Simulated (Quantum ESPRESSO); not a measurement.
# CoO (I4/mmm) in Quantum ESPRESSO: a series of runs

Runs on CoO. Level: PBEsol. Tasks: single point.

Program: Quantum ESPRESSO 7.5. These are calculated values, not measurements. Logs are shortened: lines on timing, memory, paths and dates and some standing lists are left out, and cuts for length are marked.

## Step 1: Starting point

Symmetry: I4/mmm, No. 139, tetragonal system. Conventional cell: a = 3.016 Å, b = 3.016 Å, c = 4.214 Å, α = 90.00°, β = 90.00°, γ = 90.00°. Co (site symmetry 4/mmm) is surrounded by 6 O at 2.11 to 2.13 Å. O (site symmetry 4/mmm) has 6 Co at 2.11 to 2.13 Å as nearest neighbours.

## Step 2: Single point, PBEsol

pw.in

```
&CONTROL
  calculation = 'scf'
  prefix = 'pwscf'
  outdir = './tmp'
  pseudo_dir = './pseudo'
  tprnfor = .true.
  tstress = .true.
  disk_io = 'nowf'
/
&SYSTEM
  ibrav = 0
  nat = 2
  ntyp = 2
  ecutwfc = 56
  ecutrho = 448
  nbnd = 18
  occupations = 'smearing'
  smearing = 'fd'
  degauss = 0.00367493
/
&ELECTRONS
  conv_thr = 4d-10
  electron_maxstep = 120
  mixing_beta = 0.5
/
ATOMIC_SPECIES
Co    58.9332 co_pbesol_v1.2.uspp.F.UPF
O     15.9990 o_pbesol_v1.2.uspp.F.UPF
CELL_PARAMETERS angstrom
  -1.5080000000    1.5080000000    2.1072475377
   1.5080000000   -1.5080000000    2.1072475377
   1.5080000000    1.5080000000   -2.1072475377
ATOMIC_POSITIONS crystal
Co     0.0000000000    0.0000000000    0.0000000000
O      0.5000000000    0.5000000000    0.0000000000
K_POINTS automatic
10 10 10 0 0 0
```

Potentials or basis: GBRV 1.5 PBEsol.

Command:

```sh
OMP_NUM_THREADS=1 mpirun -n 2 pw.x -nk 2 -in pw.in > pw.out
```

pw.out:

```text
This program is part of the open-source Quantum ESPRESSO suite
     for quantum simulation of materials; please cite
         "P. Giannozzi et al., J. Phys.:Condens. Matter 21 395502 (2009);
         "P. Giannozzi et al., J. Phys.:Condens. Matter 29 465901 (2017);
         "P. Giannozzi et al., J. Chem. Phys. 152 154105 (2020);
     in publications or presentations arising from this work. More details at

     Message from routine setup:
     using ibrav=0 with symmetry is DISCOURAGED, use correct ibrav instead

     K-points division:     npool     =       2
     Subspace diagonalization in iterative solution of the eigenvalue problem:
     a serial algorithm will be used

     G-vector sticks info
     --------------------
     sticks:   dense  smooth     PW     G-vecs:    dense   smooth      PW
     Sum        1141     573    221                20635     7351    1751

     Using Slab Decomposition

     bravais-lattice index     =            0
     lattice parameter (alat)  =       5.6656  a.u.
     unit-cell volume          =     129.3525 (a.u.)^3
     number of atoms/cell      =            2
     number of atomic types    =            2
     number of electrons       =        23.00
     number of Kohn-Sham states=           18
     kinetic-energy cutoff     =      56.0000  Ry
     charge density cutoff     =     448.0000  Ry
     scf convergence threshold =      4.0E-10
     mixing beta               =       0.5000
     number of iterations used =            8  plain     mixing
     Exchange-correlation= SLA  PW   PSX  PSC
                           (   1   4  10   8   0   0   0)

     celldm(1)=   5.665593  celldm(2)=   0.000000  celldm(3)=   0.000000
     celldm(4)=   0.000000  celldm(5)=   0.000000  celldm(6)=   0.000000

     crystal axes: (cart. coord. in units of alat)
               a(1) = (  -0.502985   0.502985   0.702860 )
               a(2) = (   0.502985  -0.502985   0.702860 )
               a(3) = (   0.502985   0.502985  -0.702860 )

     reciprocal axes: (cart. coord. in units 2 pi/alat)
               b(1) = (  0.000000  0.994066  0.711379 )
               b(2) = (  0.994066  0.000000  0.711379 )
               b(3) = (  0.994066  0.994066  0.000000 )

     PseudoPot. # 1 for Co read from file:
     co_pbesol_v1.2.uspp.F.UPF
     Pseudo is Ultrasoft + core correction, Zval = 17.0
     Generated by new atomic code, or converted to UPF format
     Using radial grid of  863 points,  6 beta functions with:
                l(1) =   0
                l(2) =   0
                l(3) =   1
                l(4) =   1
                l(5) =   2
                l(6) =   2
     Q(r) pseudized with  8 coefficients,  rinner =    1.200   1.200   1.200
                                                       1.200   1.200

     PseudoPot. # 2 for O  read from file:
     o_pbesol_v1.2.uspp.F.UPF
     Pseudo is Ultrasoft + core correction, Zval =  6.0
     Generated by new atomic code, or converted to UPF format
     Using radial grid of  737 points,  5 beta functions with:
                l(1) =   0
                l(2) =   0
                l(3) =   1
                l(4) =   1
                l(5) =   2
     Q(r) pseudized with  8 coefficients,  rinner =    0.900   0.900   0.900
                                                       0.900   0.900

     atomic species   valence    mass     pseudopotential
     Co               17.00    58.93320     Co( 1.00)
     O                 6.00    15.99900     O ( 1.00)

     16 Sym. Ops., with inversion, found

   Cartesian axes

     site n.     atom                  positions (alat units)
         1        Co     tau(   1) = (   0.0000000   0.0000000   0.0000000  )
         2        O      tau(   2) = (   0.0000000   0.0000000   0.7028603  )

     number of k points=   102  Fermi-Dirac smearing, width (Ry)=  0.0037

     Number of k-points >= 100: set verbosity='high' to print them.

     Dense  grid:    20635 G-vectors     FFT dimensions: (  40,  40,  40)

     Smooth grid:     7351 G-vectors     FFT dimensions: (  27,  27,  27)

     Check: negative core charge=   -0.000025

     Initial potential from superposition of free atoms

     starting charge      22.0000, renormalised to      23.0000
     Starting wfcs are   17 randomized atomic wfcs +    1 random wfcs

     Self-consistent Calculation

     iteration #  1     ecut=    56.00 Ry     beta= 0.50
     Davidson diagonalization with overlap
     ethr =  1.00E-02,  avg # of iterations =  4.1

     total energy              =    -326.13333663 Ry
     estimated scf accuracy    <       7.67633093 Ry

     iteration #  2     ecut=    56.00 Ry     beta= 0.50
     Davidson diagonalization with overlap
     ethr =  1.00E-02,  avg # of iterations =  3.0

     total energy              =    -328.56877880 Ry
     estimated scf accuracy    <      22.74674763 Ry

     iteration #  3     ecut=    56.00 Ry     beta= 0.50
     Davidson diagonalization with overlap
     ethr =  1.00E-02,  avg # of iterations =  2.0

     total energy              =    -330.37995575 Ry
     estimated scf accuracy    <       0.21748781 Ry

     iteration #  4     ecut=    56.00 Ry     beta= 0.50
     Davidson diagonalization with overlap
     ethr =  9.46E-04,  avg # of iterations =  2.0

     total energy              =    -330.39168122 Ry
     estimated scf accuracy    <       0.02498162 Ry

     iteration #  5     ecut=    56.00 Ry     beta= 0.50
     Davidson diagonalization with overlap
     ethr =  1.09E-04,  avg # of iterations =  2.2

     total energy              =    -330.39403464 Ry
     estimated scf accuracy    <       0.00018261 Ry

     iteration #  6     ecut=    56.00 Ry     beta= 0.50
     Davidson diagonalization with overlap
     ethr =  7.94E-07,  avg # of iterations =  3.0

     total energy              =    -330.39401536 Ry
     estimated scf accuracy    <       0.00011152 Ry

     iteration #  7     ecut=    56.00 Ry     beta= 0.50
     Davidson diagonalization with overlap
     ethr =  4.85E-07,  avg # of iterations =  1.9

     total energy              =    -330.39403303 Ry
     estimated scf accuracy    <       0.00002439 Ry

     iteration #  8     ecut=    56.00 Ry     beta= 0.50
     Davidson diagonalization with overlap
     ethr =  1.06E-07,  avg # of iterations =  1.0

     total energy              =    -330.39403628 Ry
     estimated scf accuracy    <       0.00000051 Ry

     iteration #  9     ecut=    56.00 Ry     beta= 0.50
     Davidson diagonalization with overlap
     ethr =  2.23E-09,  avg # of iterations =  2.0

     total energy              =    -330.39403635 Ry
     estimated scf accuracy    <       0.00000003 Ry

     iteration # 10     ecut=    56.00 Ry     beta= 0.50
     Davidson diagonalization with overlap
     ethr =  1.19E-10,  avg # of iterations =  1.0

     total energy              =    -330.39403635 Ry
     estimated scf accuracy    <          1.7E-09 Ry

     iteration # 11     ecut=    56.00 Ry     beta= 0.50
     Davidson diagonalization with overlap
     ethr =  7.25E-12,  avg # of iterations =  1.6

     End of self-consistent calculation

     Number of k-points >= 100: set verbosity='high' to print the bands.

     the Fermi energy is    13.5554 ev

!    total energy              =    -330.39403635 Ry
     estimated scf accuracy    <          3.2E-10 Ry
     smearing contrib. (-TS)   =      -0.00228245 Ry
     internal energy E=F+TS    =    -330.39175390 Ry

     The total energy is F=E-TS. E is the sum of the following terms:
     one-electron contribution =    -182.22608619 Ry
     hartree contribution      =     104.53403176 Ry
     xc contribution           =     -39.40726353 Ry
     ewald contribution        =    -213.29243594 Ry

     convergence has been achieved in  11 iterations

     Forces acting on atoms (cartesian axes, Ry/au):

     atom    1 type  1   force =     0.00000000    0.00000000    0.00000000
     atom    2 type  2   force =    -0.00000000   -0.00000000   -0.00000000

     Total force =     0.000000     Total SCF correction =     0.000000

     Computing stress (Cartesian axis) and pressure

          total   stress  (Ry/bohr**3)                   (kbar)     P=     -274.52
  -0.00187361  -0.00000000   0.00000000         -275.62       -0.00        0.00
   0.00000000  -0.00187361   0.00000000            0.00     -275.62        0.00
   0.00000000   0.00000000  -0.00185132            0.00        0.00     -272.34

=------------------------------------------------------------------------------=
   JOB DONE.
=------------------------------------------------------------------------------=
```

Run time: 13 s. Hardware: 2 MPI ranks of AMD EPYC 7R13 (Zen 3), shared host; peak memory 0.18 GiB.

What came out:

| Property | Result |
| --- | --- |
| Free energy | -4495.2399 eV |
| Pressure | -27.5 GPa |
| Band gap on the k mesh | none (metal or under the smearing width) |

Stress tensor (GPa, compression positive):
```
-27.56   0.00   0.00
  0.00 -27.56   0.00
  0.00   0.00 -27.23
```

Caveat: an odd number of electrons without spin polarisation forces a metal; a magnetic or distorted state may lie lower; the run has no spin polarisation; semilocal functionals often make such compounds metallic where correlation or magnetic order opens a gap, which also shifts bond lengths. With open d or f shells a metallic result of PBEsol can be an artefact of self-interaction; +U or a hybrid may open a gap.

## Step 3: Single point, PBEsol, collinear spin, ferromagnetic start

pw.in: that of step 2 with these lines changed.

```diff
@@ -15,3 +15,3 @@
   ecutrho = 448
-  nbnd = 18
+  nbnd = 21
   occupations = 'smearing'
@@ -19,2 +19,5 @@
   degauss = 0.00367493
+  nspin = 2
+  starting_magnetization(1) = 0.1176
+  starting_magnetization(2) = 0
 /
@@ -23,3 +26,3 @@
   electron_maxstep = 120
-  mixing_beta = 0.5
+  mixing_beta = 0.3
 /
```

Potentials or basis: GBRV 1.5 PBEsol.

Command:

```sh
OMP_NUM_THREADS=1 mpirun -n 2 pw.x -nk 2 -in pw.in > pw.out
```

It took 36 s on 2 MPI ranks of AMD EPYC 7R13 (Zen 3), shared host; peak memory 0.24 GiB.

It converged, with:

| Property | Result |
| --- | --- |
| Free energy | -4495.7389 eV |
| Pressure | -8.9 GPa |
| Band gap on the k mesh | none (metal or under the smearing width) |
| Net moment | 2.99 μB per cell |
| Absolute moment | 3.01 μB per cell |
| Site moments | Co +2.53; O +0.35 μB |
| Valence electrons inside the program's atomic spheres | Co 14.56; O 5.70 |

Stress tensor (GPa, compression positive):
```
-9.14  0.00  0.00
 0.00 -9.14  0.00
 0.00  0.00 -8.46
```

Levels at points of the mesh, in eV from the Fermi level:
Spin up:
| k point | band 11 | band 12 | band 13 | band 14 | band 15 | band 16 |
| --- | --- | --- | --- | --- | --- | --- |
| (0.00, 0.00, 0.00) | -3.43 | -3.43 | -3.43 | 0.69 | 16.35 | 17.68 |
| (0.00, 0.00, -0.50) | -2.53 | -2.46 | -2.45 | 5.51 | 9.42 | 11.28 |
| (0.00, -0.50, 0.00) | -2.18 | -0.10 | -0.02 | 4.66 | 9.04 | 12.91 |
| (-0.50, -0.50, -0.50) | -2.53 | -2.47 | -2.47 | 5.51 | 9.57 | 11.14 |
Spin down:
| k point | band 8 | band 9 | band 10 | band 11 | band 12 | band 13 |
| --- | --- | --- | --- | --- | --- | --- |
| (0.00, 0.00, 0.00) | -2.79 | -1.15 | -1.15 | -1.10 | -0.26 | -0.26 |
| (0.00, 0.00, -0.50) | -4.03 | -2.35 | 0.17 | 0.20 | 0.22 | 0.72 |
| (0.00, -0.50, 0.00) | -4.92 | -0.12 | -0.09 | 0.20 | 2.45 | 2.53 |
| (-0.50, -0.50, -0.50) | -4.12 | -2.35 | 0.19 | 0.19 | 0.25 | 0.73 |

Caveat: a cell with one magnetic atom can't hold antiferromagnetic order, which such compounds often take; semilocal functionals often make such compounds metallic where correlation or magnetic order opens a gap, which also shifts bond lengths.

## Step 4: Single point, PBEsol, collinear spin, ferromagnetic start

pw.in is that of step 3.

Command:

```sh
OMP_NUM_THREADS=1 mpirun -n 2 pw.x -nk 2 -in pw.in > pw.out
```

It took 38 s on 2 MPI ranks of AMD EPYC 7R13 (Zen 3), shared host; peak memory 0.24 GiB.

It converged, with:

```
Free energy                                           : -4495.7389 eV
Pressure                                              : -8.9 GPa
Band gap on the k mesh                                : none (metal or under the smearing width)
Net moment                                            : 2.99 μB per cell
Absolute moment                                       : 3.01 μB per cell
Site moments                                          : Co +2.53; O +0.35 μB
Valence electrons inside the program's atomic spheres : Co 14.56; O 5.70
```

Stress tensor (GPa, compression positive):
```
-9.14  0.00  0.00
 0.00 -9.14  0.00
 0.00  0.00 -8.46
```

Levels at points of the mesh, in eV from the Fermi level:
Spin up:
```tsv
k point	band 10	band 11	band 12	band 13	band 14	band 15	band 16	band 17
(0.00, 0.00, 0.00)	-3.44	-3.43	-3.43	-3.43	0.69	16.35	17.68	17.68
(0.00, 0.00, -0.50)	-3.07	-2.53	-2.46	-2.45	5.51	9.42	11.28	15.36
(0.00, -0.50, 0.00)	-2.72	-2.18	-0.10	-0.02	4.66	9.04	12.91	13.19
(-0.50, -0.50, -0.50)	-3.04	-2.53	-2.47	-2.47	5.51	9.57	11.14	15.31
```
Spin down:
```
              k point  band 7  band 8  band 9  band 10  band 11  band 12  band 13  band 14
   (0.00, 0.00, 0.00)   -2.79   -2.79   -1.15    -1.15    -1.10    -0.26    -0.26     1.27
  (0.00, 0.00, -0.50)   -4.13   -4.03   -2.35     0.17     0.20     0.22     0.72     6.39
  (0.00, -0.50, 0.00)   -4.95   -4.92   -0.12    -0.09     0.20     2.45     2.53     4.98
(-0.50, -0.50, -0.50)   -4.12   -4.12   -2.35     0.19     0.19     0.25     0.73     6.39
```

Caveat: a cell with one magnetic atom can't hold antiferromagnetic order, which such compounds often take; semilocal functionals often make such compounds metallic where correlation or magnetic order opens a gap, which also shifts bond lengths.

## Step 5: Single point, PBEsol, collinear spin, ferromagnetic start

pw.in is that of step 4.

Command:

```sh
OMP_NUM_THREADS=1 mpirun -n 2 pw.x -nk 2 -in pw.in > pw.out
```

Wall time 38 s (2 MPI ranks of AMD EPYC 7R13 (Zen 3), shared host); peak memory 0.22 GiB.

The run converged. Its results:

```
Free energy                                           : -4495.7389 eV
Pressure                                              : -8.9 GPa
Band gap on the k mesh                                : none (metal or under the smearing width)
Net moment                                            : 2.99 μB per cell
Absolute moment                                       : 3.01 μB per cell
Site moments                                          : Co +2.53; O +0.35 μB
Valence electrons inside the program's atomic spheres : Co 14.56; O 5.70
```

Stress tensor (GPa, compression positive):
```
-9.14  0.00  0.00
 0.00 -9.14  0.00
 0.00  0.00 -8.46
```

Levels at points of the mesh, in eV from the Fermi level:
Spin up:
```csv
k point,band 10,band 11,band 12,band 13,band 14,band 15,band 16,band 17
"(0.00, 0.00, 0.00)",-3.44,-3.43,-3.43,-3.43,0.69,16.35,17.68,17.68
"(0.00, 0.00, -0.50)",-3.07,-2.53,-2.46,-2.45,5.51,9.42,11.28,15.36
"(0.00, -0.50, 0.00)",-2.72,-2.18,-0.10,-0.02,4.66,9.04,12.91,13.19
"(-0.50, -0.50, -0.50)",-3.04,-2.53,-2.47,-2.47,5.51,9.57,11.14,15.31
```
Spin down:
| k point | band 6 | band 7 | band 8 | band 9 | band 10 | band 11 | band 12 | band 13 | band 14 | band 15 |
| --- | --- | --- | --- | --- | --- | --- | --- | --- | --- | --- |
| (0.00, 0.00, 0.00) | -2.84 | -2.79 | -2.79 | -1.15 | -1.15 | -1.10 | -0.26 | -0.26 | 1.27 | 16.25 |
| (0.00, 0.00, -0.50) | -6.74 | -4.13 | -4.03 | -2.35 | 0.17 | 0.20 | 0.22 | 0.72 | 6.39 | 9.96 |
| (0.00, -0.50, 0.00) | -7.95 | -4.95 | -4.92 | -0.12 | -0.09 | 0.20 | 2.45 | 2.53 | 4.98 | 9.92 |
| (-0.50, -0.50, -0.50) | -6.72 | -4.12 | -4.12 | -2.35 | 0.19 | 0.19 | 0.25 | 0.73 | 6.39 | 10.09 |

Caveat: a cell with one magnetic atom can't hold antiferromagnetic order, which such compounds often take; semilocal functionals often make such compounds metallic where correlation or magnetic order opens a gap, which also shifts bond lengths. With open d or f shells a metallic result of PBEsol can be an artefact of self-interaction; +U or a hybrid may open a gap.
